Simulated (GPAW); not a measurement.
# Ge (Fd-3m) in GPAW: notebook

Runs on Ge. Level: PBEsol. Tasks: relaxation of cell and atoms.

All numbers are computed with GPAW 26.7.0; they aren't measurements. Logs are shortened: lines on timing, memory, paths and dates and some standing lists are left out, and cuts for length are marked. The log counts tension as positive stress, the text compression.

## (1) The crystal as given

Symmetry: Fd-3m, No. 227, cubic system. The conventional cell has a = 5.658 Å, b = 5.658 Å, c = 5.658 Å, α = 90.00°, β = 90.00°, γ = 90.00°. Ge (site symmetry -43m) has 4 Ge at 2.45 Å as nearest neighbours.

## (2) Relaxation of cell and atoms, PBEsol

Input file run.py:

```python
from ase import Atoms
from ase.filters import FrechetCellFilter
from ase.io import write
from ase.optimize import BFGS
from gpaw import GPAW, PW, setup_paths

setup_paths.insert(0, '.')

atoms = Atoms(['Ge', 'Ge'],
              cell=[[0.0, 2.82891, 2.82891],
                    [2.82891, 0.0, 2.82891],
                    [2.82891, 2.82891, 0.0]],
              scaled_positions=[[0.75, 0.75, 0.75],
                                [0.5, 0.5, 0.5]],
              pbc=True)

calc = GPAW(mode=PW(600),
            xc='PBEsol',
            kpts={'size': (8, 8, 8), 'gamma': True},
            occupations={'name': 'fermi-dirac', 'width': 0.05},
            nbands=11,
            convergence={'density': 1e-05, 'forces': 0.0001},
            maxiter=150,
            txt='gpaw.txt')
atoms.calc = calc
opt = BFGS(FrechetCellFilter(atoms), trajectory='relax.traj', logfile='-')
done = opt.run(fmax=0.02, steps=60)
calc.write('gs.gpw')
write('result.traj', atoms)
print('Converged:', done)
print('Cell:', atoms.cell.cellpar().round(4))
print('Volume:', round(atoms.get_volume(), 4))
print(atoms.get_scaled_positions().round(5))
```

Potentials or basis: PAW data sets generated in the run's folder for this functional, pw.

Launch:

```sh
> gpaw-setup -f PBEsol Ge
> OMP_NUM_THREADS=1 python run.py
```

gpaw.txt:

```text
__  _  _
 | _ |_)|_||  |
 |__||  | ||/\| - 26.7.0

Input parameters:
  mode=PW(ecut=600.0),
  convergence={'density': 1e-05, 'forces': 0.0001},
  kpts=MonkhorstPack(size=(8, 8, 8), gamma=True),
  maxiter=150,
  nbands=11,
  occupations=Occupations(name='fermi-dirac', width=0.05),
  xc=XC(name='PBEsol')

Diagonalizing LCAO Hamiltonian
Converting LCAO to pw mode

           Ge

       Ge

Atoms  # Å, Bohr magnetons
|   | symbol |        x |        y |        z |    initial magnetic moments |
|---|--------|----------|----------|----------|-----------------------------|
| 0 |     Ge | 4.243365 | 4.243365 | 4.243365 | ( 0.0000,  0.0000,  0.0000) |
| 1 |     Ge | 2.828910 | 2.828910 | 2.828910 | ( 0.0000,  0.0000,  0.0000) |

Unit cell  # Å
| periodic |        x |        y |        z |  lengths |    angles |
|----------|----------|----------|----------|----------|-----------|
|      yes | 0.000000 | 2.828910 | 2.828910 | 4.000683 | 60.000000 |
|      yes | 2.828910 | 0.000000 | 2.828910 | 4.000683 | 60.000000 |
|      yes | 2.828910 | 2.828910 | 0.000000 | 4.000683 | 60.000000 |

Number of symmetries: 24
Symmetry operations  # r_c * U_cc + t_c -> r_c
|    | kind |            matrix            |
|----|------|------------------------------|
|  0 |  E   |  1, 0, 0,  0, 1, 0,  0, 0, 1 |
|  1 |  σ   |  1, 0, 0,  0, 0, 1,  0, 1, 0 |
|  2 |  σ   |  1, 0,-1,  0, 1,-1,  0, 0,-1 |
|  3 |  C3  |  1, 0,-1,  0, 0,-1,  0, 1,-1 |
|  4 |  C3  |  1,-1, 0,  0,-1, 1,  0,-1, 0 |
|  5 |  σ   |  1,-1, 0,  0,-1, 0,  0,-1, 1 |
|  6 |  σ   |  0, 1, 0,  1, 0, 0,  0, 0, 1 |
|  7 |  C3  |  0, 1, 0,  0, 0, 1,  1, 0, 0 |
|  8 |  C2  |  0, 1,-1,  1, 0,-1,  0, 0,-1 |
|  9 |  S4  |  0, 1,-1,  0, 0,-1,  1, 0,-1 |
| 10 |  C3  |  0, 0, 1,  1, 0, 0,  0, 1, 0 |
| 11 |  σ   |  0, 0, 1,  0, 1, 0,  1, 0, 0 |
| 12 |  S4  |  0, 0,-1,  1, 0,-1,  0, 1,-1 |
| 13 |  C3  |  0, 0,-1,  0, 1,-1,  1, 0,-1 |
| 14 |  S4  |  0,-1, 1,  1,-1, 0,  0,-1, 0 |
| 15 |  C2  |  0,-1, 1,  0,-1, 0,  1,-1, 0 |
| 16 |  C3  |  0,-1, 0,  1,-1, 0,  0,-1, 1 |
| 17 |  S4  |  0,-1, 0,  0,-1, 1,  1,-1, 0 |
| 18 |  S4  | -1, 1, 0, -1, 0, 1, -1, 0, 0 |
| 19 |  C3  | -1, 1, 0, -1, 0, 0, -1, 0, 1 |
| 20 |  C3  | -1, 0, 1, -1, 1, 0, -1, 0, 0 |
| 21 |  S4  | -1, 0, 1, -1, 0, 0, -1, 1, 0 |
| 22 |  σ   | -1, 0, 0, -1, 1, 0, -1, 0, 1 |
| 23 |  C2  | -1, 0, 0, -1, 0, 1, -1, 1, 0 |
[... 126 lines left out ...]
Energy contributions:
  Kinetic:          24.879887
  Coulomb:         -22.328459
  Zero:             -0.002438
  External:          0.000000
  Xc:              -12.388855
  Entropy:          -0.000888
  Spinorbit:         0.000000
  ----------------------------
  Free energy:      -9.840753
  Extrapolated:     -9.840308

dipole moment: (3.699756, 3.699756, 3.699756)  # |e|*Ang

Fermi level: 5.882
Eigenvalues  # (at kpt = [0.000, 0.000, 0.000])
| band index |      eig [eV] | occ [0-2] |
|------------|---------------|-----------|
|          0 |        -6.933 |     2.000 |
|          1 |         5.847 |     1.345 |
|          2 |         5.847 |     1.345 |
|          3 |         5.847 |     1.345 |
|          4 |         5.891 |     0.919 |
|          5 |         8.383 |     0.000 |
|          6 |         8.383 |     0.000 |
|          7 |         8.383 |     0.000 |
|          8 |        12.096 |     0.000 |
|          9 |        15.226 |     0.000 |
|         10 |        15.227 |     0.000 |

Gap: 0.044 eV
Transition (v -> c):
  (s=0, k=0, n=3, [0.00, 0.00, 0.00]) -> (s=0, k=0, n=4, [0.00, 0.00, 0.00])
No difference between direct/indirect transitions

Stress tensor  # eV/Ang^3
|         x |         y |         z |
|-----------|-----------|-----------|
| -0.005915 | -0.000000 | -0.000000 |
| -0.000000 | -0.005915 |  0.000000 |
| -0.000000 |  0.000000 | -0.005915 |

Forces  # eV/Ang
|        x |        y |        z |
|----------|----------|----------|
|  0.00000 | -0.00000 |  0.00000 |  # Ge   0
| -0.00000 | -0.00000 | -0.00000 |  # Ge   1

Interpolating wave functions to new cell

           Ge

       Ge

Atoms  # Å, Bohr magnetons
|   | symbol |        x |        y |        z |    initial magnetic moments |
|---|--------|----------|----------|----------|-----------------------------|
| 0 |     Ge | 4.247426 | 4.247426 | 4.247426 | ( 0.0000,  0.0000,  0.0000) |
| 1 |     Ge | 2.831617 | 2.831617 | 2.831617 | ( 0.0000,  0.0000,  0.0000) |

Unit cell  # Å
| periodic |        x |        y |        z |  lengths |    angles |
|----------|----------|----------|----------|----------|-----------|
|      yes | 0.000000 | 2.831617 | 2.831617 | 4.004511 | 60.000000 |
|      yes | 2.831617 | 0.000000 | 2.831617 | 4.004511 | 60.000000 |
|      yes | 2.831617 | 2.831617 | 0.000000 | 4.004511 | 60.000000 |

Number of symmetries: 24
Symmetry operations  # r_c * U_cc + t_c -> r_c
|    | kind |            matrix            |
|----|------|------------------------------|
|  0 |  E   |  1, 0, 0,  0, 1, 0,  0, 0, 1 |
|  1 |  σ   |  1, 0, 0,  0, 0, 1,  0, 1, 0 |
|  2 |  σ   |  1, 0,-1,  0, 1,-1,  0, 0,-1 |
|  3 |  C3  |  1, 0,-1,  0, 0,-1,  0, 1,-1 |
|  4 |  C3  |  1,-1, 0,  0,-1, 1,  0,-1, 0 |
|  5 |  σ   |  1,-1, 0,  0,-1, 0,  0,-1, 1 |
|  6 |  σ   |  0, 1, 0,  1, 0, 0,  0, 0, 1 |
|  7 |  C3  |  0, 1, 0,  0, 0, 1,  1, 0, 0 |
|  8 |  C2  |  0, 1,-1,  1, 0,-1,  0, 0,-1 |
|  9 |  S4  |  0, 1,-1,  0, 0,-1,  1, 0,-1 |
| 10 |  C3  |  0, 0, 1,  1, 0, 0,  0, 1, 0 |
| 11 |  σ   |  0, 0, 1,  0, 1, 0,  1, 0, 0 |
| 12 |  S4  |  0, 0,-1,  1, 0,-1,  0, 1,-1 |
| 13 |  C3  |  0, 0,-1,  0, 1,-1,  1, 0,-1 |
| 14 |  S4  |  0,-1, 1,  1,-1, 0,  0,-1, 0 |
| 15 |  C2  |  0,-1, 1,  0,-1, 0,  1,-1, 0 |
| 16 |  C3  |  0,-1, 0,  1,-1, 0,  0,-1, 1 |
| 17 |  S4  |  0,-1, 0,  0,-1, 1,  1,-1, 0 |
| 18 |  S4  | -1, 1, 0, -1, 0, 1, -1, 0, 0 |
| 19 |  C3  | -1, 1, 0, -1, 0, 0, -1, 0, 1 |
| 20 |  C3  | -1, 0, 1, -1, 1, 0, -1, 0, 0 |
| 21 |  S4  | -1, 0, 1, -1, 0, 0, -1, 1, 0 |
| 22 |  σ   | -1, 0, 0, -1, 1, 0, -1, 0, 1 |
| 23 |  C2  | -1, 0, 0, -1, 0, 1, -1, 1, 0 |
[... 124 lines left out ...]
Energy contributions:
  Kinetic:          24.532097
  Coulomb:         -22.041095
  Zero:             -0.002471
  External:          0.000000
  Xc:              -12.329080
  Entropy:          -0.000910
  Spinorbit:         0.000000
  ----------------------------
  Free energy:      -9.841460
  Extrapolated:     -9.841005

dipole moment: (3.697706, 3.697706, 3.697706)  # |e|*Ang

Fermi level: 5.844
Eigenvalues  # (at kpt = [0.000, 0.000, 0.000])
| band index |      eig [eV] | occ [0-2] |
|------------|---------------|-----------|
|          0 |        -6.941 |     2.000 |
|          1 |         5.816 |     1.276 |
|          2 |         5.816 |     1.276 |
|          3 |         5.816 |     1.276 |
|          4 |         5.833 |     1.106 |
|          5 |         8.351 |     0.000 |
|          6 |         8.351 |     0.000 |
|          7 |         8.351 |     0.000 |
|          8 |        12.059 |     0.000 |
|          9 |        15.188 |     0.000 |
|         10 |        15.188 |     0.000 |

No gap
No difference between direct/indirect transitions

Stress tensor  # eV/Ang^3
|         x |         y |         z |
|-----------|-----------|-----------|
| -0.004673 |  0.000000 |  0.000000 |
|  0.000000 | -0.004673 | -0.000000 |
|  0.000000 | -0.000000 | -0.004673 |

Forces  # eV/Ang
|       x |        y |       z |
|---------|----------|---------|
| 0.00000 | -0.00000 | 0.00000 |  # Ge   0
| 0.00000 | -0.00000 | 0.00000 |  # Ge   1

Interpolating wave functions to new cell

           Ge

       Ge

Atoms  # Å, Bohr magnetons
|   | symbol |        x |        y |        z |    initial magnetic moments |
|---|--------|----------|----------|----------|-----------------------------|
| 0 |     Ge | 4.262950 | 4.262950 | 4.262950 | ( 0.0000,  0.0000,  0.0000) |
| 1 |     Ge | 2.841967 | 2.841967 | 2.841967 | ( 0.0000,  0.0000,  0.0000) |

Unit cell  # Å
| periodic |         x |         y |         z |  lengths |    angles |
|----------|-----------|-----------|-----------|----------|-----------|
|      yes | -0.000000 |  2.841967 |  2.841967 | 4.019148 | 60.000000 |
|      yes |  2.841967 | -0.000000 |  2.841967 | 4.019148 | 60.000000 |
|      yes |  2.841967 |  2.841967 | -0.000000 | 4.019148 | 60.000000 |

Number of symmetries: 24
Symmetry operations  # r_c * U_cc + t_c -> r_c
|    | kind |            matrix            |
|----|------|------------------------------|
|  0 |  E   |  1, 0, 0,  0, 1, 0,  0, 0, 1 |
|  1 |  σ   |  1, 0, 0,  0, 0, 1,  0, 1, 0 |
|  2 |  σ   |  1, 0,-1,  0, 1,-1,  0, 0,-1 |
|  3 |  C3  |  1, 0,-1,  0, 0,-1,  0, 1,-1 |
|  4 |  C3  |  1,-1, 0,  0,-1, 1,  0,-1, 0 |
|  5 |  σ   |  1,-1, 0,  0,-1, 0,  0,-1, 1 |
|  6 |  σ   |  0, 1, 0,  1, 0, 0,  0, 0, 1 |
|  7 |  C3  |  0, 1, 0,  0, 0, 1,  1, 0, 0 |
|  8 |  C2  |  0, 1,-1,  1, 0,-1,  0, 0,-1 |
|  9 |  S4  |  0, 1,-1,  0, 0,-1,  1, 0,-1 |
| 10 |  C3  |  0, 0, 1,  1, 0, 0,  0, 1, 0 |
| 11 |  σ   |  0, 0, 1,  0, 1, 0,  1, 0, 0 |
| 12 |  S4  |  0, 0,-1,  1, 0,-1,  0, 1,-1 |
| 13 |  C3  |  0, 0,-1,  0, 1,-1,  1, 0,-1 |
| 14 |  S4  |  0,-1, 1,  1,-1, 0,  0,-1, 0 |
| 15 |  C2  |  0,-1, 1,  0,-1, 0,  1,-1, 0 |
| 16 |  C3  |  0,-1, 0,  1,-1, 0,  0,-1, 1 |
| 17 |  S4  |  0,-1, 0,  0,-1, 1,  1,-1, 0 |
| 18 |  S4  | -1, 1, 0, -1, 0, 1, -1, 0, 0 |
| 19 |  C3  | -1, 1, 0, -1, 0, 0, -1, 0, 1 |
| 20 |  C3  | -1, 0, 1, -1, 1, 0, -1, 0, 0 |
| 21 |  S4  | -1, 0, 1, -1, 0, 0, -1, 1, 0 |
| 22 |  σ   | -1, 0, 0, -1, 1, 0, -1, 0, 1 |
| 23 |  C2  | -1, 0, 0, -1, 0, 1, -1, 1, 0 |
[... 125 lines left out ...]
Energy contributions:
  Kinetic:          23.219344
  Coulomb:         -20.956039
  Zero:             -0.002537
  External:          0.000000
  Xc:              -12.102549
  Entropy:          -0.000938
  Spinorbit:         0.000000
  ----------------------------
  Free energy:      -9.842718
  Extrapolated:     -9.842249

dipole moment: (3.689889, 3.689889, 3.689889)  # |e|*Ang

Fermi level: 5.703
Eigenvalues  # (at kpt = [0.000, 0.000, 0.000])
| band index |      eig [eV] | occ [0-2] |
|------------|---------------|-----------|
|          0 |        -6.975 |     2.000 |
|          1 |         5.617 |     1.694 |
|          2 |         5.700 |     1.030 |
|          3 |         5.700 |     1.030 |
|          4 |         5.700 |     1.030 |
|          5 |         8.229 |     0.000 |
|          6 |         8.229 |     0.000 |
|          7 |         8.229 |     0.000 |
|          8 |        11.915 |     0.000 |
|          9 |        15.044 |     0.000 |
|         10 |        15.044 |     0.000 |

No gap
No difference between direct/indirect transitions

Stress tensor  # eV/Ang^3
|         x |         y |         z |
|-----------|-----------|-----------|
| -0.000051 |  0.000000 |  0.000000 |
|  0.000000 | -0.000051 | -0.000000 |
|  0.000000 | -0.000000 | -0.000051 |

Forces  # eV/Ang
|        x |        y |        z |
|----------|----------|----------|
|  0.00000 | -0.00000 | -0.00000 |  # Ge   0
| -0.00000 | -0.00000 |  0.00000 |  # Ge   1

# Writing to gs.gpw (mode='')
```

Wall time 24 s (1 thread of Arm Neoverse V2, shared host); peak memory 0.17 GiB.

Results:

```yaml
Free_energy: -9.8427 eV
Relaxed_volume: 22.95 Å³/atom
Relaxed_cell: a = 4.019 Å, b = 4.019 Å, c = 4.019 Å, α = 60.00°, β = 60.00°, γ = 60.00°
Space_group_after_relaxing_to_0.05_Å: Fd-3m (No. 227)
Energy_gained_by_relaxing: 1.0 meV/atom
Ionic_steps: 3
Pressure_after_relaxing: 0.0 GPa
Band_gap_on_the_k_mesh: none (metal or under the smearing width)
```

The path:
| step | energy change (eV) | largest force (eV/Å) | pressure (GPa) | volume (Å³) |
| --- | --- | --- | --- | --- |
| 1 | 0.0000 | 0.0000 | 0.95 | 45.28 |
| 2 | -0.0007 | 0.0000 | 0.75 | 45.41 |
| 3 | -0.0019 | 0.0000 | 0.01 | 45.91 |

Final structure:
```yaml
crystal:
  lattice:
    - [0.00000, 2.84197, 2.84197]
    - [2.84197, 0.00000, 2.84197]
    - [2.84197, 2.84197, 0.00000]
  atoms:
    - { symbol: Ge, position: [0.75000, 0.75000, 0.75000] }
    - { symbol: Ge, position: [0.50000, 0.50000, 0.50000] }
```

Levels at points of the mesh, in eV from the Fermi level:
```
           k point  band 2  band 3  band 4  band 5  band 6  band 7
(0.00, 0.00, 0.00)   -0.09    0.00    0.00    0.00    2.53    2.53
(0.50, 0.50, 0.00)   -8.85   -3.04   -3.04    0.67    0.67    9.39
(0.50, 0.50, 0.50)   -7.56   -1.39   -1.39    0.09    3.70    3.70
```

Caveat: the real-space grid changes only in steps as the cell moves.

## (3) Relaxation of cell and atoms, PBEsol, target pressure 2 GPa, at which the enthalpy is minimised

Changes to run.py since step 2:

```diff
@@ -4,2 +4,3 @@
 from ase.optimize import BFGS
+from ase.units import GPa
 from gpaw import GPAW, PW, setup_paths
@@ -25,3 +26,3 @@
 atoms.calc = calc
-opt = BFGS(FrechetCellFilter(atoms), trajectory='relax.traj', logfile='-')
+opt = BFGS(FrechetCellFilter(atoms, scalar_pressure=2 * GPa), trajectory='relax.traj', logfile='-')
 done = opt.run(fmax=0.02, steps=60)
```

Potentials or basis: PAW data sets generated in the run's folder for this functional, pw.

Launch:

```sh
> gpaw-setup -f PBEsol Ge
> OMP_NUM_THREADS=1 python run.py
```

It took 24 s on 1 thread of Arm Neoverse V2, shared host; peak memory 0.17 GiB.

The run converged. Its results:

| Quantity | Value |
| --- | --- |
| Free energy | -9.8345 eV |
| Relaxed volume | 22.31 Å³/atom |
| Relaxed cell | a = 3.981 Å, b = 3.981 Å, c = 3.981 Å, α = 60.00°, β = 60.00°, γ = 60.00° |
| Space group after relaxing (to 0.05 Å) | Fd-3m (No. 227) |
| Energy change on relaxing (the enthalpy is what falls) | +3.1 meV/atom |
| Ionic steps | 3 |
| Pressure after relaxing | 2.0 GPa |
| Band gap on the k mesh | 0.18 eV, direct |

The path:
| step | energy change (eV) | largest force (eV/Å) | pressure (GPa) | volume (Å³) |
| --- | --- | --- | --- | --- |
| 1 | 0.0000 | 0.0000 | 0.95 | 45.28 |
| 2 | 0.0010 | 0.0000 | 1.17 | 45.13 |
| 3 | 0.0061 | 0.0000 | 2.03 | 44.62 |

Final structure:
```
Ge
1.0
     0.00000    2.81504    2.81504
     2.81504    0.00000    2.81504
     2.81504    2.81504    0.00000
Ge
2
Cartesian
  4.2226 4.2226 4.2226
  2.8150 2.8150 2.8150
```

Levels at points of the mesh, in eV from the valence-band top:
| k point | band 1 | band 2 | band 3 | band 4 | band 5 | band 6 | band 7 |
| --- | --- | --- | --- | --- | --- | --- | --- |
| (0.00, 0.00, 0.00) | -12.89 | 0.00 | 0.00 | 0.00 | 0.18 | 2.54 | 2.54 |
| (0.50, 0.50, 0.00) | -8.96 | -8.96 | -3.14 | -3.14 | 0.63 | 0.63 | 9.63 |
| (0.50, 0.50, 0.50) | -10.78 | -7.69 | -1.43 | -1.43 | 0.18 | 3.71 | 3.71 |

Caveat: the real-space grid changes only in steps as the cell moves. PBEsol gaps usually lie below the measured ones, often by a third to a half.

## (4) Against experiment

Step 2. The cell as given is a measured one (22.64 Å³/atom); PBEsol puts the equilibrium volume +1.4 % from it, thermal expansion not counted.
